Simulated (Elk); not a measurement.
Two Elk runs on ZnPt. Method: DFT, AM05, all-electron APW+lo, Dirac cores, scalar-relativistic bands (Elk 11.2.3 with local patches).

Command: `OMP_NUM_THREADS=1 elk` The run took 71 s on 1 thread of Arm Neoverse N1 (shared host), peak memory 0.08 GiB.

```
tasks
  0
  110
  115
  21

xctype
  30

rgkmax
  6.5

gmaxvr
  12

lmaxapw
  9

lmaxo
  8

lmaxi
  3

nrmtscf
  2.5

nempty
  12

epspot
  1e-05

epsengy
  0.0001

maxscl
  60

swidth
  0.002

stype
  3

lradstp
  4

mixtype
  3

hmaxvr
  6

tforce
  .false.

sppath
  './'

avec
  5.41217562093 0.00000000000 0.00000000000
  0.00000000000 5.41217562093 0.00000000000
  0.00000000000 0.00000000000 6.63293869744

atoms
  2
  'Zn.in'
  1
  0.500000000000 0.500000000000 0.500000000000   0.000 0.000 0.000
  'Pt.in'
  1
  0.000000000000 0.000000000000 0.000000000000   0.000 0.000 0.000

ngridk
  9 9 8

plot1d
  9 30
  0.0000000000 0.0000000000 0.0000000000
  0.0000000000 0.5000000000 0.0000000000
  0.5000000000 0.5000000000 0.0000000000
  0.0000000000 0.0000000000 0.0000000000
  0.0000000000 0.0000000000 0.5000000000
  0.0000000000 0.5000000000 0.5000000000
  0.5000000000 0.5000000000 0.5000000000
  0.0000000000 0.0000000000 0.5000000000
  0.0000000000 0.5000000000 0.0000000000
```

Muffin-tin radii in the species files: Pt 2.49, Zn 2.14 bohr.

This run converged; total energy -20230.3918 Ha, charge error 0.0010 e; sphere charges Zn1 28.41, Pt2 76.47 e; gap none; Zn1 core levels 1s 9502.7, 2s 1152.5, 2p1/2 1015.2, 2p3/2 991.4, 3s 125.2 eV below the Fermi level; 14 SCF iterations.

A second input differs as follows:

```diff
@@ -36,5 +36,5 @@
 
 maxscl
-  60
+  50
 
 swidth
@@ -52,4 +52,7 @@
 hmaxvr
   6
+
+chgexs
+  -1
 
 tforce
```

**Question.** What is wrong with it, and what happens?

**Answer.** The fault: an excess charge on a small bulk cell. The run converged; total energy -20231.1730 Ha, charge error 0.0010 e; sphere charges Zn1 28.23, Pt2 76.05 e; gap none; Zn1 core levels 1s 9501.2, 2s 1150.8, 2p1/2 1013.6, 2p3/2 989.8, 3s 123.4 eV below the Fermi level; 16 SCF iterations. Such numbers aren't properties of the crystal.
